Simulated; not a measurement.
**SbAs: equation of state with r2SCAN**

SbAs:

```
Sb As
1.0
     2.01275    1.16206    3.61233
    -2.01275    1.16206    3.61233
     0.00000   -2.32412    3.61233
Sb As
1 1
Cartesian
  0.0000 0.0000 5.4185
  0.0000 0.0000 0.0000
```

Measurements of this composition are mostly on another form, of space group No. 160.

* Program: an electronic-structure code
* Task: equation of state
* Functional: r2SCAN
* Potentials or basis: JTH PAW LDA
* Cutoff: 1950 eV
* Density cutoff: 7800 eV
* k mesh: 8 × 8 × 8
* Occupations: fermi-dirac, width 0.05 eV
* Spin: no spin polarisation

| Quantity | Value |
| --- | --- |
| Equilibrium volume | 24.35 Å³/atom |
| Bulk modulus at fixed shape and positions | 74 GPa |
| Pressure derivative of the bulk modulus | 4.7 (rough: it moves with the points fitted) |

Energy against volume, from the lowest point:
| volume (Å³/atom) | energy (meV/atom) |
| --- | --- |
| 23.826 | 2.73 |
| 24.333 | 0.00 |
| 24.840 | 2.18 |
| 25.347 | 8.73 |
| 25.854 | 19.15 |

All runs of the series together: 110 s on 1 thread of AMD EPYC 9R45 96-Core Processor (Zen 5), with other jobs on the host.

Caveat: the cell was scaled at fixed shape and fractional positions, which overstates the stiffness of a crystal with free parameters, most of all of layers and chains; the PAW data sets were made with another functional, which shifts forces and pressure a little. Spin-orbit coupling is left out, which matters for the levels of Sb.
